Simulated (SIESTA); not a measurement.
A run of SIESTA 5.4.2:

Contents of GaN.fdf:

```
SystemName                      GaN
SystemLabel                     GaN
NumberOfSpecies                 2
NumberOfAtoms                   2
%block ChemicalSpeciesLabel
  1  31 Ga
  2   7 N
%endblock ChemicalSpeciesLabel

LatticeConstant                 1.0 Ang
%block LatticeVectors
     0.0000000000     2.1352350000     2.1352350000
     2.1352350000     0.0000000000     2.1352350000
     2.1352350000     2.1352350000     0.0000000000
%endblock LatticeVectors
AtomicCoordinatesFormat         Ang
%block AtomicCoordinatesAndAtomicSpecies
     0.0280975574    -0.0184932703     0.0076569527  1
     2.0991772866     2.1569225819     2.0944221182  2
%endblock AtomicCoordinatesAndAtomicSpecies

%block kgrid.MonkhorstPack
   11   0   0  0.0
    0  11   0  0.0
    0   0  11  0.0
%endblock kgrid.MonkhorstPack
XC.Functional                   GGA
XC.Authors                      PBE
PAO.BasisSize                   DZP
PAO.EnergyShift                 0.002 Ry
Mesh.Cutoff                     800 Ry
OccupationFunction              FD
ElectronicTemperature           0.05 eV
MaxSCFIterations                120
SCF.MustConverge                false
SCF.Mixer.Method                Pulay
SCF.Mixer.Weight                0.25
SCF.Mixer.History               8
SCF.DM.Tolerance                5.0e-05
SCF.H.Tolerance                 1.0e-03 eV
WriteForces                     true
Charge.Mulliken                 end
%block PAO.Basis
  Ga 4
  n=4 0 2
    6.858 0.000
  n=4 1 2
    9.500 0.000
  n=3 2 1
    3.752
  n=4 2 1
    9.500
%endblock PAO.Basis
```

Potentials or basis: PseudoDojo 0.4 standard (PBE files), DZP (energy shift 0.002 Ry; radii capped at 9.5 bohr).

Command:

```bash
$ siesta < GaN.fdf > GaN.out 2>&1
```

Hardware: 1 thread of Arm Neoverse V1 (shared host).

Problem. Estimate the wall time of this run.

Solution. Wall time 2.9 min on 1 thread of Arm Neoverse V1, on a shared host, peak memory 0.39 GiB. Counts: scf iterations 9, k points 666, bands 31.
